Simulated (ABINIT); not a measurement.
# TaS2 (P-3m1) in ABINIT: equation of state

Aim: energy against volume of TaS2 in PBE, for its equilibrium volume and stiffness.

All numbers are computed with ABINIT 10.8.3 (patched build); they aren't measurements. Logs are shortened: lines on timing, memory, paths and dates and some standing lists are left out, and cuts for length are marked. The log counts tension as positive stress, the text compression.

**1. Starting point**

The structure is trigonal, space group P-3m1 (No. 164). The conventional cell has a = 3.350 Å, b = 3.350 Å, c = 5.860 Å, α = 90.00°, β = 90.00°, γ = 120.00°. Around Ta (site symmetry -3m) lie 6 S at 2.43 Å. S (site symmetry 3m) is surrounded by 3 Ta at 2.43 Å.

**2. Equation of state, PBE**

run.abi reads:

```
# Datasets: one volume each
ndtset 7
getwfk -1
scalecart1 3*0.9795861087
scalecart2 3*0.9864848297
scalecart3 3*0.9932883884
scalecart4 3*1.0000000000
scalecart5 3*1.0066227096
scalecart6 3*1.0131594038
scalecart7 3*1.0196128224

# Pseudopotentials
pp_dirpath "./"
pseudos "Ta.GGA_PBE-JTH.xml, S.GGA_PBE-JTH.xml"

# Structure
acell 3*1.0 Angstrom
rprim
     3.3500000000     0.0000000000     0.0000000000
    -1.6750000000     2.9011851027     0.0000000000
     0.0000000000     0.0000000000     5.8600000000
ntypat 2
znucl 73 16
natom 3
typat 1 2 2
xred
     0.0000000000     0.0000000000     0.0000000000
     0.6666666667     0.3333333333     0.7500000000
     0.3333333333     0.6666666667     0.2500000000

# Plane-wave basis
ecut 544.227725 eV
pawecutdg 40.0
pawxcdev 0

# k points
kptopt 1
ngkpt 9 9 5
nshiftk 1
shiftk 0.0 0.0 0.0

# Exchange and correlation
ixc 11

# Bands and occupations
nband 17
occopt 3
tsmear 0.05 eV

# SCF cycle
nstep 100
tolvrs 1.0e-9

# Output
iomode 3
prtwf 1
prtden 0
prteig 0
prtebands 0
enunit 2
```

Potentials or basis: JTH PAW PBE v2.0.

The run is started by

```
$ abinit run.abi > log 2>&1
```

run.abo:

```text
.Version 10.8.3 of ABINIT
 DATASET    1 : space group P-3 m 1 (#164); Bravais hP (primitive hexag.)
================================================================================
 Values of the parameters that define the memory need for DATASET  1.
     intxc =       0    ionmov =       0      iscf =      17    lmnmax =      18
     lnmax =       6     mgfft =      45  mpssoang =       3    mqgrid =    3089
     natom =       3  nloc_mem =       2    nspden =       1   nspinor =       1
    nsppol =       1      nsym =      12    n1xccc =       1    ntypat =       2
    occopt =       3   xclevel =       2
       mpw =        1561          nfft =       32805          nkpt =          50
 PAW method is used; the additional fine FFT grid is defined by:
   mgfftf=        64    nfftf =     82944
================================================================================
================================================================================
[... 71 lines left out ...]
 DATASET    7 : space group P-3 m 1 (#164); Bravais hP (primitive hexag.)
================================================================================
 Values of the parameters that define the memory need for DATASET  7.
     intxc =       0    ionmov =       0      iscf =      17    lmnmax =      18
     lnmax =       6     mgfft =      48  mpssoang =       3    mqgrid =    3215
     natom =       3  nloc_mem =       2    nspden =       1   nspinor =       1
    nsppol =       1      nsym =      12    n1xccc =       1    ntypat =       2
    occopt =       3   xclevel =       2
       mpw =        1774          nfft =       34992          nkpt =          50
 PAW method is used; the additional fine FFT grid is defined by:
   mgfftf=        72    nfftf =    115200
================================================================================
================================================================================

--------------------------------------------------------------------------------
------------- Echo of variables that govern the present computation ------------
--------------------------------------------------------------------------------
 -outvars: echo values of preprocessed input variables --------
            acell      1.8897261259E+00  1.8897261259E+00  1.8897261259E+00 Bohr
              amu      1.80947900E+02  3.20660000E+01
             ecut      2.00000000E+01 Hartree
           enunit           2
           getwfk          -1
              ixc          11
           jdtset        1    2    3    4    5    6    7
         kptrlatt        9    0    0      0    9    0      0    0    5
          kptrlen1     5.42386792E+01
          kptrlen2     5.46206544E+01
          kptrlen3     5.49973604E+01
          kptrlen4     5.53689755E+01
          kptrlen5     5.57356681E+01
          kptrlen6     5.60975982E+01
          kptrlen7     5.64549174E+01
            natom           3
            nband          17
           ndtset           7
            ngfft1         27      27      45
[... 91 lines left out ...]
             xred      0.0000000000E+00  0.0000000000E+00  0.0000000000E+00
                       6.6666666667E-01  3.3333333333E-01  7.5000000000E-01
                       3.3333333333E-01  6.6666666667E-01  2.5000000000E-01
            znucl       73.00000   16.00000

================================================================================

 chkinp: Checking input parameters for consistency, jdtset=   1.

 chkinp: Checking input parameters for consistency, jdtset=   2.
[... 52 lines left out ...]
- pspini: atom type   2  psp file is ./S.GGA_PBE-JTH.xml
 Pseudopotential format is: paw10
 basis_size (lnmax)=  4 (lmn_size=  8), orbitals=   0   0   1   1
 Spheres core radius: rc_sph= 1.90380259
 Shapefunction is SIN type: shapef(r)=[sin(pi*r/rshp)/(pi*r/rshp)]**2
 Radius for shape functions =  1.40128485
 Compensation charge density is not taken into account in XC energy/potential

   2.08446975E+03                                ecore*ucvol(ha*bohr**3)
--------------------------------------------------------------------------------

================================================================================

--- !BeginCycle
iteration_state: {dtset: 1, }
solver: {iscf: 17, nstep: 100, nline: 4, wfoptalg: 10, }
tolerances: {tolvrs: 1.00E-09, }
...
[... 1478 lines left out ...]
-Cartesian components of stress tensor (GPa)         [Pressure=  7.2980E-01 GPa]
- sigma(1 1)=  7.61688357E-01  sigma(3 2)=  0.00000000E+00
- sigma(2 2)=  7.61688351E-01  sigma(3 1)=  0.00000000E+00
- sigma(3 3)= -3.71278703E+00  sigma(2 1)=  0.00000000E+00

== END DATASET(S) ==============================================================
================================================================================

 -outvars: echo values of variables after computation  --------
            acell      1.8897261259E+00  1.8897261259E+00  1.8897261259E+00 Bohr
           etotal1    -7.9716470909E+01
           etotal2    -7.9721223419E+01
           etotal3    -7.9724960250E+01
           etotal4    -7.9727790930E+01
           etotal5    -7.9729785517E+01
           etotal6    -7.9731016725E+01
           etotal7    -7.9731563737E+01
            fcart1    -2.8946868235E-29 -8.3562410838E-29 -0.0000000000E+00
                      -1.1578747294E-28 -3.3424964335E-29 -4.6780076398E-02
                       1.4473434118E-28  1.1698737517E-28  4.6780076398E-02
            fcart2    -0.0000000000E+00 -0.0000000000E+00  2.3129646346E-18
                       8.6233307882E-29 -4.9786823518E-29 -3.8596180524E-02
                      -8.6233307882E-29  4.9786823518E-29  3.8596180524E-02
            fcart3     2.8547550082E-29 -1.1537355007E-28 -0.0000000000E+00
                       2.8547550082E-29  1.8130129297E-28 -3.0975167067E-02
                      -5.7095100163E-29 -6.5927742897E-29  3.0975167067E-02
            fcart4     1.4177975007E-29  7.3670919180E-29 -0.0000000000E+00
[... 52 lines left out ...]
           xangst3     0.0000000000E+00  0.0000000000E+00  0.0000000000E+00
                       1.6637580506E+00  9.6057115837E-01  4.3655024670E+00
                      -2.9657330581E-16  1.9211423167E+00  1.4551674890E+00
           xangst4     0.0000000000E+00  0.0000000000E+00  0.0000000000E+00
                       1.6750000000E+00  9.6706170090E-01  4.3950000000E+00
                      -8.1732554461E-17  1.9341234018E+00  1.4650000000E+00
           xangst5     0.0000000000E+00  0.0000000000E+00  0.0000000000E+00
                       1.6860930386E+00  9.7346626971E-01  4.4241068087E+00
                      -7.9679929987E-17  1.9469325394E+00  1.4747022696E+00
           xangst6     0.0000000000E+00  0.0000000000E+00  0.0000000000E+00
                       1.6970420014E+00  9.7978765632E-01  4.4528355797E+00
                      -7.7653964890E-17  1.9595753126E+00  1.4842785266E+00
           xangst7     0.0000000000E+00  0.0000000000E+00  0.0000000000E+00
                       1.7078514775E+00  9.8602851029E-01  4.4811983544E+00
                      -2.9820509040E-16  1.9720570206E+00  1.4937327848E+00
             xred      0.0000000000E+00  0.0000000000E+00  0.0000000000E+00
                       6.6666666667E-01  3.3333333333E-01  7.5000000000E-01
                       3.3333333333E-01  6.6666666667E-01  2.5000000000E-01
 Calculation completed.
```

Wall time 3.1 min (1 thread of Intel Xeon 6975P-C (Granite Rapids), shared host); peak memory 0.19 GiB.

What came out:

```yaml
Equilibrium_volume: "20.26 Å³/atom (rough: see the caveat)"
Bulk_modulus_at_fixed_shape_and_positions: 124 GPa (rough)
```

Energy against volume, from the lowest point:
| volume (Å³/atom) | energy (meV/atom) |
| --- | --- |
| 17.845 | 136.90 |
| 18.225 | 93.79 |
| 18.605 | 59.90 |
| 18.984 | 34.22 |
| 19.364 | 16.13 |
| 19.744 | 4.96 |
| 20.123 | 0.00 |

Caveat: pressures at fixed basis lie under the slope of the energies; the minimum lies near or beyond the end of the volumes run; the cell was scaled at fixed shape and fractional positions, which overstates the stiffness of a crystal with free parameters, most of all of layers and chains; this functional lacks dispersion, which binds the layers, so the pressure and a relaxed spacing across them are unreliable. Spin-orbit coupling is left out, which matters for the levels of Ta.
